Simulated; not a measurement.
Wires are cut from relaxed bulk SiOs (Pm-3m, 12.63 Å³/atom, gap on the mesh 0.00 eV); atoms and period are relaxed, and energies count from that bulk.

These are results of DFT PBEsol, scalar-relativistic, plane waves, PAW, not measurements.

Cutoff 420 eV, Gaussian smearing of 0.05 eV, energies at zero smearing, symmetry of each start kept, no spin polarisation.

```json
{"start": "[110] wire, 8 host atoms a period", "atoms": "8", "k mesh": "1×1×8", "excess energy (eV per host atom)": "1.567", "line energy (eV/Å)": "3.207", "period (Å)": "3.909", "gap on the mesh (eV)": "0", "highest filled level or Fermi level under vacuum (eV)": "-"}
{"start": "[110] wire, 12 host atoms a period", "atoms": "12", "k mesh": "1×1×8", "excess energy (eV per host atom)": "1.347", "line energy (eV/Å)": "4.084", "period (Å)": "3.958", "gap on the mesh (eV)": "0", "highest filled level or Fermi level under vacuum (eV)": "4.87"}
```

Spin-orbit coupling is left out, which matters for the bands of heavy elements.

Each run keeps its start's symmetry and one magnetic start, so lower states can exist.

Cost: 2 runs of about 9.3 core-minutes in all, on Arm Neoverse V2 (shared hosts).